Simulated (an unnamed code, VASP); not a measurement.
## Two plane-wave programs on TiO

```
Ti O
1.0
     5.02213    0.00000    0.00000
    -2.51106    4.34929    0.00000
     0.00000    0.00000    2.89234
Ti O
3 3
Direct
  0.00000 0.00000 0.00000
  0.33333 0.66667 0.50000
  0.66667 0.33333 0.50000
  0.00000 0.39444 0.00000
  0.39444 0.00000 0.00000
  0.60556 0.60556 0.00000
```

Change from the starting cell: volume scaled by 1.02.

Alike in both runs: task single point; functional PBE; k mesh 6 × 6 × 9; occupations fermi-dirac, width 0.05 eV; no spin polarisation.

```csv
,VASP,unnamed code
version,VASP 6.6.1,unnamed code
potentials or method,"VASP PAW PBE potentials, release 64 (Ti_sv, O)",unnamed-code PAW
plane-wave cutoff (eV),520,420
valence electrons in the cell,54,54
```

```csv
,VASP,unnamed code,unnamed code less VASP
gap on the k mesh at the Fermi level (eV),none,none,-
pressure (GPa),-1.2,-1.8,-0.64
largest component of the traceless stress (GPa),0.71,0.66,-0.055
rms of the force components (eV/Å),0.026,0.032,+0.0058
```

Atom by atom the forces differ by 0.006 eV/Å (rms over components). A gap of «none» marks a metal or a gap that the smearing closes. The functional is the same, so the differences come from potentials, cutoffs and numerics.

Caveats: semilocal functionals often make such compounds metallic where correlation or magnetic order opens a gap, which also shifts bond lengths; the pressure holds a Pulay correction of +0.6 GPa for the finite cutoff (unnamed code).

How long it took:

|  | VASP | unnamed code |
| --- | --- | --- |
| wall time | not given | 4.4 s |
| run on | 1 core | 2 threads |
| processor | Intel Xeon Platinum 8488C (Sapphire Rapids) | Intel Xeon at 2.7 GHz |
| launch command | `mpirun -np 1 vasp_std > vasp.out` | `dft run input.yaml --threads 2 --pin off --max-ram 5120MiB --backend cpu --events-out ev --progress --plain --runs-dir out` |

Each time is that of a single run on a host shared with other jobs, which can slow it. A time includes anything else that the run computed. The unnamed code was a development build. These times show the scale of the cost.
